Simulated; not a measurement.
**MnGa4: how settings move the results**

One table from this session's results is given with a row withheld; the runs are named, their logs left out.

Method: DFT PBE, scalar-relativistic, plane waves, PAW.

1 further run of the same task is left out (set aside as unsound or not needed).

## The starting structure

Symmetry: Im-3m, No. 229, cubic system. The conventional cell has a = 5.544 Å, b = 5.544 Å, c = 5.544 Å, α = 90.00°, β = 90.00°, γ = 90.00°. Mn (site symmetry m-3m) has 8 Ga at 2.40 Å as nearest neighbours. Around Ga (site symmetry -3m) lie 2 Mn at 2.40 Å.

Structure file:

```xyz
5
Lattice="-2.7719 2.7719 2.7719 2.7719 -2.7719 2.7719 2.7719 2.7719 -2.7719" Properties=species:S:1:pos:R:3 pbc="T T T"
Mn    0.0000    0.0000    0.0000
Ga    1.3859    1.3859   -1.3859
Ga    1.3859   -1.3859    1.3859
Ga   -1.3859    1.3859    1.3859
Ga    1.3859    1.3859    1.3859
```

Source of the structure: the Materials Project (structure only). It is taken as it stands there.

## The base run, which the others are set against

File input.yaml:

```yaml
crystal:
  lattice:
    - [-2.77186439, 2.77186439, 2.77186439]
    - [2.77186439, -2.77186439, 2.77186439]
    - [2.77186439, 2.77186439, -2.77186439]
  atoms:
    - { symbol: Mn, position: [0.0, 0.0, 0.0], spin: 0.63 }
    - { symbol: Ga, position: [0.0, 0.0, 0.5] }
    - { symbol: Ga, position: [0.0, 0.5, 0.0] }
    - { symbol: Ga, position: [0.5, 0.0, 0.0] }
    - { symbol: Ga, position: [0.5, 0.5, 0.5] }
basis:
  ecutwfc: 420
kpoints:
  mp_grid: { grid: [10, 10, 10] }
hamiltonian:
  xc: pbe
scf:
  occupations: { method: gaussian, width: 0.1 }
output:
  forces: true
  stress: true
  eigenvalues: true
  populations: true
magnetization:
  spin_polarized: true
```

Its results, from an earlier run: -3806.3477 eV/atom at zero smearing, pressure 2.78 GPa, largest force 0.000 eV/Å, no gap on the mesh, site moments Mn +0.63 μB, in 13 SCF cycles and 18 s.

The first run:

File input.yaml:

```yaml
crystal:
  lattice:
    - [-2.77186439, 2.77186439, 2.77186439]
    - [2.77186439, -2.77186439, 2.77186439]
    - [2.77186439, 2.77186439, -2.77186439]
  atoms:
    - { symbol: Mn, position: [0.0, 0.0, 0.0], spin: 0.69 }
    - { symbol: Ga, position: [0.0, 0.0, 0.5] }
    - { symbol: Ga, position: [0.0, 0.5, 0.0] }
    - { symbol: Ga, position: [0.5, 0.0, 0.0] }
    - { symbol: Ga, position: [0.5, 0.5, 0.5] }
basis:
  ecutwfc: 420
kpoints:
  mp_grid: { grid: [1, 1, 1] }
hamiltonian:
  xc: pbe
scf:
  occupations: { method: gaussian, width: 0.1 }
output:
  forces: true
  stress: true
  eigenvalues: true
  populations: true
magnetization:
  spin_polarized: true
```

Run with:

```sh
> dft run input.yaml --threads 1 --pin off --max-ram 2560MiB --backend cpu --events-out ev --progress --plain --runs-dir out
```

Steps of the session up to this table: K-point mesh: 1×1×1; K-point mesh set to 2×2×2; K-point mesh set to 4×4×4; K-point mesh set to 6×6×6; K-point mesh set to 8×8×8; K-point mesh: 12×12×12; K-point mesh set to 14×14×14; K-point mesh set to 16×16×16.

One of the session's tables, all rows but one given; the rest of the session is left out.

```
    mesh  ΔE (meV/atom)  pressure (GPa)  cell moment (μB)
   1×1×1           2492           24.12             -4.73
   2×2×2          -71.7            0.74              0.25
   4×4×4           2.59            3.11              0.89
   6×6×6          -0.81            2.70              0.48
   8×8×8          -0.17            2.85              0.68
10×10×10           0.59            2.78              0.58
12×12×12          -0.21            2.85              0.65
14×14×14              ?               ?                 ?
16×16×16           0.00            2.82              0.63
```

**Question.** Estimate the row for 14×14×14.

As computed: ΔE (meV/atom): 0.32; pressure (GPa): 2.83; cell moment (μB): 0.62. In the column «ΔE (meV/atom)» it lies between 16×16×16 (0.00) and 10×10×10 (0.59).

To keep in mind: The error changes sign along the series, since a k mesh isn't variational, and a metal needs dense meshes to resolve its Fermi surface. Warnings in the runs' records: stability check not made.

Time and hardware: 9 of the runs behind this (PBE single point; inputs of 5 atoms) needed 1.6 to 52 s of wall time each (median 10 s), on one thread of Arm Neoverse V1 or Intel Xeon 6975P-C (Granite Rapids). The hosts were shared with other jobs. The program was a development build.
